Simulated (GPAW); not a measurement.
# ZnS (F-43m) in GPAW: a series of runs, part 2 of 2

GPAW 26.7.0.

### Step 5. Band structure, PBE

run.py reads:

```python
import spglib
from ase import Atoms
from ase.dft.bandgap import bandgap
from ase.io import read, write
from gpaw import GPAW

atoms = read('ZnS.cif')
cell, positions, numbers = spglib.find_primitive(
    (atoms.cell[:], atoms.get_scaled_positions(), atoms.numbers), symprec=1e-4)
atoms = Atoms(numbers, cell=cell, scaled_positions=positions, pbc=True)

calc = GPAW(mode='fd',
            h=0.16,
            xc='PBE',
            kpts={'size': (7, 7, 7), 'gamma': True},
            occupations={'name': 'fermi-dirac', 'width': 0.05},
            nbands=18,
            convergence={'density': 1e-05, 'energy': 1e-05},
            maxiter=150,
            txt='gpaw.txt')
atoms.calc = calc
energy = atoms.get_potential_energy()
forces = atoms.get_forces()
calc.write('gs.gpw')
write('result.traj', atoms)
print(f'Energy: {energy:.6f} eV')
print('Forces (eV/A):')
print(forces.round(4))
print('Fermi level:', round(calc.get_fermi_level(), 4), 'eV')
print(f'Gap: {bandgap(calc)[0]:.4f} eV, direct: {bandgap(calc, direct=True)[0]:.4f} eV')

path = atoms.cell.bandpath('GXWKGLUWLK,UX', npoints=60, eps=1e-4)
bs_calc = calc.fixed_density(kpts=path, symmetry='off', nbands=28,
                             convergence={'bands': 'CBM+6.0', 'eigenstates': 1e-6}, txt='bands.txt')
bs = bs_calc.band_structure()
bs.write('bs.json')
print(f'Gap on the path: {bandgap(bs_calc)[0]:.4f} eV')
```

ZnS.cif reads:

```cif
data_ZnS
_cell_length_a 5.40400000
_cell_length_b 5.40400000
_cell_length_c 5.40400000
_cell_angle_alpha 90.00000000
_cell_angle_beta 90.00000000
_cell_angle_gamma 90.00000000
_space_group_name_H-M_alt 'F-43m'
_space_group_name_Hall 'F -4 2 3'
_space_group_IT_number 216
loop_
_space_group_symop_operation_xyz
'x,y,z'
'y,-x,-z'
'-x,-y,z'
'-y,x,-z'
'x,-y,-z'
'y,x,z'
'-x,y,-z'
'-y,-x,z'
'z,x,y'
'-z,y,-x'
'z,-x,-y'
'-z,-y,x'
'-z,x,-y'
'z,y,x'
'-z,-x,y'
'z,-y,-x'
'y,z,x'
'-x,-z,y'
'-y,z,-x'
'x,-z,-y'
'-y,-z,x'
'x,z,y'
'y,-z,-x'
'-x,z,-y'
'x,y+1/2,z+1/2'
'y,-x+1/2,-z+1/2'
'-x,-y+1/2,z+1/2'
'-y,x+1/2,-z+1/2'
'x,-y+1/2,-z+1/2'
'y,x+1/2,z+1/2'
'-x,y+1/2,-z+1/2'
'-y,-x+1/2,z+1/2'
'z,x+1/2,y+1/2'
'-z,y+1/2,-x+1/2'
'z,-x+1/2,-y+1/2'
'-z,-y+1/2,x+1/2'
'-z,x+1/2,-y+1/2'
'z,y+1/2,x+1/2'
'-z,-x+1/2,y+1/2'
'z,-y+1/2,-x+1/2'
'y,z+1/2,x+1/2'
'-x,-z+1/2,y+1/2'
'-y,z+1/2,-x+1/2'
'x,-z+1/2,-y+1/2'
'-y,-z+1/2,x+1/2'
'x,z+1/2,y+1/2'
'y,-z+1/2,-x+1/2'
'-x,z+1/2,-y+1/2'
'x+1/2,y,z+1/2'
'y+1/2,-x,-z+1/2'
'-x+1/2,-y,z+1/2'
'-y+1/2,x,-z+1/2'
'x+1/2,-y,-z+1/2'
'y+1/2,x,z+1/2'
'-x+1/2,y,-z+1/2'
'-y+1/2,-x,z+1/2'
'z+1/2,x,y+1/2'
'-z+1/2,y,-x+1/2'
'z+1/2,-x,-y+1/2'
'-z+1/2,-y,x+1/2'
'-z+1/2,x,-y+1/2'
'z+1/2,y,x+1/2'
'-z+1/2,-x,y+1/2'
'z+1/2,-y,-x+1/2'
'y+1/2,z,x+1/2'
'-x+1/2,-z,y+1/2'
'-y+1/2,z,-x+1/2'
'x+1/2,-z,-y+1/2'
'-y+1/2,-z,x+1/2'
'x+1/2,z,y+1/2'
'y+1/2,-z,-x+1/2'
'-x+1/2,z,-y+1/2'
'x+1/2,y+1/2,z'
'y+1/2,-x+1/2,-z'
'-x+1/2,-y+1/2,z'
'-y+1/2,x+1/2,-z'
'x+1/2,-y+1/2,-z'
'y+1/2,x+1/2,z'
'-x+1/2,y+1/2,-z'
'-y+1/2,-x+1/2,z'
'z+1/2,x+1/2,y'
'-z+1/2,y+1/2,-x'
'z+1/2,-x+1/2,-y'
'-z+1/2,-y+1/2,x'
'-z+1/2,x+1/2,-y'
'z+1/2,y+1/2,x'
'-z+1/2,-x+1/2,y'
'z+1/2,-y+1/2,-x'
'y+1/2,z+1/2,x'
'-x+1/2,-z+1/2,y'
'-y+1/2,z+1/2,-x'
'x+1/2,-z+1/2,-y'
'-y+1/2,-z+1/2,x'
'x+1/2,z+1/2,y'
'y+1/2,-z+1/2,-x'
'-x+1/2,z+1/2,-y'
loop_
_atom_site_label
_atom_site_type_symbol
_atom_site_symmetry_multiplicity
_atom_site_Wyckoff_symbol
_atom_site_fract_x
_atom_site_fract_y
_atom_site_fract_z
_atom_site_occupancy
Zn1 Zn 4 c 0.2500000000 0.2500000000 0.2500000000 1
S1 S 4 a 0.0000000000 0.0000000000 0.0000000000 1
```

Potentials or basis: GPAW PAW data sets (gpaw-data 1.2.1), fd.

Started as:

```sh
OMP_NUM_THREADS=1 python run.py
```

It converged, with:

| Quantity | Value |
| --- | --- |
| Free energy | -6.9128 eV |
| Band gap on the k mesh | 2.10 eV, direct |
| Band gap along the path | 2.10 eV, direct |

Levels at the corners of the path, in eV from the valence-band top:
```csv
point,band 5,band 6,band 7,band 8,band 9,band 10,band 11,band 12,band 13
Γ,-5.82,-5.82,0.00,0.00,0.00,2.10,6.37,6.37,6.37
X,-5.75,-5.61,-4.55,-2.22,-2.22,3.40,4.07,10.96,11.93
W,-5.86,-5.42,-4.58,-2.75,-2.71,5.68,6.03,7.85,8.19
K,-5.79,-5.48,-4.61,-3.11,-1.80,4.12,5.95,9.35,9.73
Γ,-5.82,-5.82,0.00,0.00,0.00,2.10,6.37,6.37,6.37
L,-5.79,-5.62,-5.29,-0.87,-0.87,3.30,6.89,6.89,8.86
U,-5.79,-5.48,-4.61,-3.11,-1.80,4.12,5.95,9.35,9.73
W,-5.86,-5.42,-4.58,-2.75,-2.71,5.68,6.03,7.85,8.19
L,-5.79,-5.62,-5.29,-0.87,-0.87,3.30,6.89,6.89,8.86
K,-5.79,-5.48,-4.61,-3.11,-1.80,4.12,5.95,9.35,9.73
U,-5.79,-5.48,-4.61,-3.11,-1.80,4.12,5.95,9.35,9.73
X,-5.75,-5.61,-4.55,-2.22,-2.22,3.40,4.07,10.96,11.93
```

Caveat: the real-space grid adds noise to forces.

### Step 6. Equation of state, PBE+D4

run.py reads:

```python
from ase.calculators.mixing import SumCalculator
from ase.eos import EquationOfState
from ase.io import Trajectory, read
from ase.units import GPa
from dftd4.ase import DFTD4
from gpaw import GPAW, PW

atoms = read('ZnS.xyz')

traj = Trajectory('eos.traj', 'w')
volumes, energies = [], []
for x in [0.94, 0.96, 0.98, 1.0, 1.02, 1.04, 1.06]:
    a = atoms.copy()
    a.set_cell(atoms.cell * x**(1 / 3), scale_atoms=True)
    calc = GPAW(mode=PW(600),
                xc='PBE',
                kpts={'size': (7, 7, 7), 'gamma': True},
                occupations={'name': 'fermi-dirac', 'width': 0.05},
                nbands=18,
                convergence={'density': 1e-05, 'energy': 1e-05},
                maxiter=150,
                txt=f'eos-{x:.2f}.txt')
    a.calc = SumCalculator([calc, DFTD4(method='pbe')])
    energies.append(a.get_potential_energy())
    volumes.append(a.get_volume())
    p = -a.get_stress()[:3].mean() / GPa
    calc.write(f'eos-{x:.2f}.gpw')
    traj.write(a)
    print(f'{x:.2f} {volumes[-1]:10.4f} A^3 {energies[-1]:14.6f} eV {p:9.3f} GPa', flush=True)

v0, e0, B = EquationOfState(volumes, energies, eos='birchmurnaghan').fit()
print(f'V0 = {v0:.4f} A^3, E0 = {e0:.6f} eV, B0 = {B / GPa:.2f} GPa')
```

ZnS.xyz reads:

```xyz
2
Lattice="0.0000000000 2.7020000000 2.7020000000 2.7020000000 0.0000000000 2.7020000000 2.7020000000 2.7020000000 0.0000000000" Properties=species:S:1:pos:R:3 pbc="T T T"
Zn     4.0530000000      4.0530000000      4.0530000000
S      0.0000000000      0.0000000000      0.0000000000
```

Potentials or basis: GPAW PAW data sets (gpaw-data 1.2.1), pw.

Started as:

```sh
OMP_NUM_THREADS=1 python run.py
```

Results (log left out):

```yaml
Equilibrium_volume: 19.47 Å³/atom
Bulk_modulus: 77 GPa
Pressure_derivative_of_the_bulk_modulus: 4.4
```

Energy against volume, from the lowest point:
```
volume (Å³/atom)  energy (meV/atom)
          18.543              11.25
          18.938               3.40
          19.332               0.00
          19.727               0.58
          20.121               4.77
          20.516              12.16
          20.910              22.41
```

### Step 7. Overview

| task | level | potentials or basis | cutoff (eV) | eigensolver | band path | band points | grid spacing | gap on the mesh (eV) | V0 of scaled cells (Å³/atom) | B0 (GPa) |
| --- | --- | --- | --- | --- | --- | --- | --- | --- | --- | --- |
| equation of state | OLYP | PAW data sets generated in the run's folder for this functional, pw | 600 | davidson | - | - | - | - | - | - |
| equation of state | RPBE+D3 | the program's PAW data sets (release 1.2.1) made for this functional, pw | 600 | - | - | - | - | - | 19.68 | 73 |
| band structure | PBE | SG15 ONCV 1.2, pw | 1100 | - | GXWKGLUWLK,UX | 80 | - | 2.11 | - | - |
| band structure | PBE | GPAW PAW data sets (gpaw-data 1.2.1), fd | - | - | GXWKGLUWLK,UX | 60 | 0.16 Å | 2.10 | - | - |
| equation of state | PBE+D4 | GPAW PAW data sets (gpaw-data 1.2.1), pw | 600 | - | - | - | - | - | 19.47 | 77 |

Alike in all rows: no spin polarisation; cell as given; k mesh 7 × 7 × 7; smearing fermi-dirac 0.05 eV.

Caveats: the minimum lies near or beyond the end of the volumes run (some runs); the real-space grid adds noise to forces (some runs).

Total energies depend on the potentials used, so only differences within one code and one set of settings carry meaning.

### Step 8. Comparison with measurements

Step 3. A measured bulk modulus of ZnS is 76.9 GPa (quoted in “Electronic, vibrational, and thermodynamic properties of ZnS (zincblende and rocksalt structure)”, 2009, arxiv:0911.5022); the calculated 73 GPa misses it by -5.1 %. The fit is for a static lattice scaled at fixed shape and fixed fractional positions.

Step 4. A measured gap of ZnS is 3.85 eV (direct; 19 K; quoted in “Electronic, vibrational, and thermodynamic properties of ZnS (zincblende and rocksalt structure)”, 2009, arxiv:0911.5022); the calculated 2.11 eV misses it by -1.74 eV. The value is that of PBE, without temperature or zero-point motion. Semilocal functionals fall short of measured gaps as a rule.

Step 5. Against the measured gap of ZnS, 3.85 eV (direct; 19 K; quoted in “Electronic, vibrational, and thermodynamic properties of ZnS (zincblende and rocksalt structure)”, 2009, arxiv:0911.5022), the calculated 2.10 eV is off by -1.75 eV. The value is that of PBE, without temperature or zero-point motion. Semilocal functionals fall short of measured gaps as a rule.

Step 6. Against the measured bulk modulus of ZnS, 76.9 GPa (quoted in “Electronic, vibrational, and thermodynamic properties of ZnS (zincblende and rocksalt structure)”, 2009, arxiv:0911.5022), the calculated 77 GPa is off by +0.2 %. The fit is for a static lattice scaled at fixed shape and fixed fractional positions.
